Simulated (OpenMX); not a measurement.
SiO2:

```
CELL_PARAMETERS angstrom
4.91656 0.00000 0.00000
-2.45828 4.25786 0.00000
0.00000 0.00000 5.43163
ATOMIC_POSITIONS crystal
Si 0.46880 0.00000 0.66667
Si 0.53120 0.53120 0.00000
Si 0.00000 0.46880 0.33333
O 0.73144 0.14454 0.45218
O 0.85546 0.58690 0.11885
O 0.41310 0.26856 0.78551
O 0.26856 0.41310 0.21449
O 0.58690 0.85546 0.88115
O 0.14454 0.73144 0.54782
```

The cell comes from a database or a generator and needn't be the stable form of this composition.

| Property | Result |
| --- | --- |
| Program | OpenMX 3.8.5 |
| Task | single point |
| Functional | PBE |
| Potentials or basis | OpenMX 2013 PBE set, Si7.0-s2p2d1, O6.0-s2p2d1, grid cutoff 400 Ry |
| k mesh | 7 × 7 × 5 |
| Occupations | fermi-dirac, width 0.05 eV |
| Spin | no spin polarisation |

On this cell: pressure 9.8 GPa; largest force 0.802 eV/Å; band gap on the k mesh 6.33 eV, indirect (least direct gap 6.65 eV).

The same run follows on a disturbed copy (atoms moved at random, drawn with an rms of 0.05 Å):

```
Si O
1.0
     4.91656    0.00000    0.00000
    -2.45828    4.25786    0.00000
     0.00000    0.00000    5.43163
Si O
3 6
Direct
  0.46275 0.00081 0.65838
  0.54026 0.53192 0.00870
  0.99486 0.46168 0.32975
  0.72974 0.14584 0.45459
  0.86388 0.58409 0.12448
  0.40572 0.25796 0.78498
  0.27477 0.41722 0.21532
  0.59150 0.86766 0.87807
  0.15500 0.74249 0.55810
```

Task: What does the disturbed cell give?

Result: The energy moves by +82.6 meV/atom; pressure 11.6 GPa; largest force 7.176 eV/Å; band gap on the k mesh 5.93 eV, indirect (least direct gap 6.15 eV).

Forces on the atoms (eV/Å):
```
Si   2.685  1.434  2.979
Si  -1.298  0.927 -3.641
Si   2.127  1.161  3.252
O    1.169 -0.038 -1.460
O   -1.276  1.416 -2.051
O   -1.326  2.629  1.589
O   -0.183 -0.753  1.199
O    1.612 -1.576  1.592
O   -3.522 -5.209 -3.459
```

Caveats: an odd mesh through Γ misses points on the zone boundary, where band edges often lie; the basis of atomic orbitals isn't converged, which shifts pressures, moduli and gaps.

Cost: of two timed runs behind this (PBE single point; inputs of 9 atoms), the shorter needed 3.6 min of wall time and the longer 3.7 min, on one thread of Intel Xeon 6975P-C (Granite Rapids). Launch command: `openmx SiO2.dat -nt 1 > SiO2.std`. The hosts were shared with other jobs.
